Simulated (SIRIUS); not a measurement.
**BP in SIRIUS: convergence with density tol**

Input of the first run (density tol 0.01); the others differ in this setting and in those tied to it:

Contents of sirius.json:

```json
{
  "control": {
    "processing_unit": "cpu",
    "verbosity": 2,
    "num_bands_to_print": 10,
    "print_forces": true,
    "print_stress": true
  },
  "parameters": {
    "electronic_structure_method": "pseudopotential",
    "xc_functionals": ["XC_GGA_X_PBE", "XC_GGA_C_PBE"],
    "gk_cutoff": 8.8,
    "pw_cutoff": 17.6,
    "ngridk": [7, 7, 7],
    "shiftk": [0, 0, 0],
    "smearing": "cold",
    "smearing_width": 0.0018374661,
    "num_bands": 10,
    "num_mag_dims": 0,
    "num_dft_iter": 100,
    "energy_tol": 0.01,
    "density_tol": 0.01
  },
  "iterative_solver": {
    "type": "davidson",
    "min_tolerance": 1e-10
  },
  "mixer": {
    "type": "anderson",
    "beta": 0.7,
    "max_history": 8
  },
  "settings": {
    "tol_ne": 1e-10
  },
  "unit_cell": {
    "lattice_vectors": [
      [0.0, 4.287788576776, 4.287788576776],
      [4.287788576776, 0.0, 4.287788576776],
      [4.287788576776, 4.287788576776, 0.0]
    ],
    "atom_coordinate_units": "lattice",
    "atom_types": ["P", "B"],
    "atom_files": {
      "B": "B.json",
      "P": "P.json"
    },
    "atoms": {
      "P": [
        [0.75465, 0.755551, 0.743389]
      ],
      "B": [
        [-0.009701, 0.009047, -0.002471]
      ]
    }
  }
}
```

Potentials or basis: SG15 1.2 PBE (norm-conserving).

The run is started by

```sh
$ upf_to_json B_ONCV_PBE-1.2.upf
$ upf_to_json P_ONCV_PBE-1.2.upf
$ OMP_NUM_THREADS=1 sirius.scf --input=sirius.json --output=out.json --task=0
```

The cell isn't the ideal one: atoms moved at random, drawn with an rms of 0.05 Å.

Hardware: 1 thread of AMD EPYC 7R13 Processor (Zen 3), on a shared host.

Problem. The values tried are 0.01, 0.001, 0.0001, 1e-05, 1e-06, 1e-07, loosest first. From which on does the largest force stay within 0.005 eV/Å of the tightest run that finished?

Solution. From 0.0001 on.

```tsv
density tol	energy less the tightest run (meV/atom)	pressure (GPa)	largest force (eV/Å)	SCF cycles	CPU time (s)	peak memory (GiB)
0.01	0.63	0.45	0.668	4	30	0.44
0.001	0.16	0.47	0.688	5	31	0.44
0.0001	0.01	0.51	0.681	7	38	0.44
1e-05	0.00	0.52	0.679	10	47	0.44
1e-06	0.00	0.52	0.679	13	56	0.45
1e-07	0.00	0.52	0.679	16	69	0.45
```

Against the tightest run, the energy stays within 1 meV/atom from 0.01 on; the pressure stays within 0.1 GPa from 0.01 on. The tightest run that finished is the yardstick and may itself not be fully converged.
